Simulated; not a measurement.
Input and command of a calculation (plane waves; scalar-relativistic PAW potentials unless the input names others):

```yaml
crystal:
  lattice:
    - [9.0, 0.0, 0.0]
    - [0.0, 9.3, 0.0]
    - [0.0, 0.0, 3.5372978445]
  atoms:
    - { symbol: Mn, position: [0.5, 0.5, 0.0], spin: 1.5 }
    - { symbol: "N", position: [0.5, 0.5, 0.5], spin: 0.5 }
basis:
  ecutwfc: 420
kpoints:
  mp_grid: { grid: [1, 1, 19] }
hamiltonian:
  xc: pbe
scf:
  max_iter: 75
output:
  forces: true
  eigenvalues: true
  stress: true
magnetization:
  spin_polarized: true
```

```bash
dft run input.yaml --threads 2 --pin off --max-ram 5120MiB --backend cpu --events-out ev --progress --plain --runs-dir out
```

Task: What is wrong with this input?

Result: The program refuses it, because of no occupation method (scf.occupations: {"method": "gaussian", "width": 0.05} → not typed). With the sound run's settings it is accepted.

Abridged log:
```
Error: YAML parse error: `scf.occupations.method` is required: fixed only where the cell keeps a band gap throughout the run, explicit beside scf.occupations.values (under evaluate: without them), else a smearing such as fermi_dirac (scf.occupations.width is optional; its entry in the input reference gives the default)
```